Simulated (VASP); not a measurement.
A run of VASP 6.6.1 is set up as follows.

Contents of INCAR:

```
PREC = Accurate ; ENCUT = 520
EDIFF = 1E-6 ; ISMEAR = 0
SIGMA = 0.1 ; LREAL = F
LASPH = T ; NELM = 100
ALGO = Fast ; ISIF = 2
LWAVE = F ; LCHARG = T
GGA = PS ; LELF = T
LVHAR = T ; NBANDS = 60
```

The input KPOINTS:

```
regular mesh
0
Gamma
  6 6 6
```

Contents of POSCAR:

```
TiS2
1.0
    0.0000000000      4.8106957623      4.8106957623
    4.8106957623      0.0000000000      4.8106957623
    4.8106957623      4.8106957623      0.0000000000
Ti S
4 8
Direct
    0.1250000000      0.1250000000      0.6250000000
    0.1250000000      0.6250000000      0.1250000000
    0.6250000000      0.1250000000      0.1250000000
    0.1250000000      0.1250000000      0.1250000000
    0.3750069758      0.3750069758      0.3750069758
    0.3750209275      0.8749930242      0.8749930242
    0.8749930242      0.8749930242      0.3750209275
    0.8749930242      0.3750209275      0.8749930242
    0.8749930242      0.8749930242      0.8749930242
    0.8749790725      0.3750069758      0.3750069758
    0.3750069758      0.8749790725      0.3750069758
    0.3750069758      0.3750069758      0.8749790725
```

Potentials or basis: VASP PAW PBE potentials, release 64 (Ti_sv, S).

The run is started by

```sh
$ cat potpaw_PBE.64/Ti_sv/POTCAR potpaw_PBE.64/S/POTCAR > POTCAR
$ mpirun -np 1 vasp_std > vasp.out
```

Question: What does it give for the band gap on the k mesh?

Answer: None (metal or under the smearing width).

Question: Estimate the pressure.

Answer: 0.0 GPa.

Caveat: the PAW data sets were made with another functional, which shifts forces and pressure a little.

Run time: the PBEsol single point behind this (12 atoms in its input) needed 10 min (wall time) on one MPI rank of Intel Xeon Platinum 8559C (Emerald Rapids). The host was shared with other jobs, which can slow a run.
